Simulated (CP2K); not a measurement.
# NbB2 in CP2K: the effect of pseudo set

The system is NbB2.

```
Nb B
1.0
     3.08600    0.00000    0.00000
    -1.54300    2.67255    0.00000
     0.00000    0.00000    3.30600
Nb B
1 2
Cartesian
  0.0000 0.0000 0.0000
  1.5430 0.8909 1.6530
  0.0000 1.7817 1.6530
```

Alike in all runs:

* Program: CP2K 2026.2
* Task: single point
* Functional: PBE
* Density cutoff: 6123 eV
* k mesh: 10 × 10 × 8
* Occupations: fermi-dirac, width 0.05 eV
* Spin: no spin polarisation

```csv
pseudo set,pressure (GPa)
PBE,5.9
PADE,?
BLYP,5.5
SCAN,6.3
PBE0,7.5
```

Q: What does the run with pseudo set PADE give?

A: Pressure -5.0 GPa.

Caveats: the basis of atomic orbitals isn't converged, which shifts pressures, moduli and gaps; the potentials were made for another functional, which shifts forces and pressure (some runs).

Cost: 5 timed runs behind this (PBE single point; inputs of 3 atoms) took 2.5 to 2.6 min of wall time each (median 2.5 min), on one thread of Arm Neoverse V1. The hosts were shared with other jobs, which can slow a run.
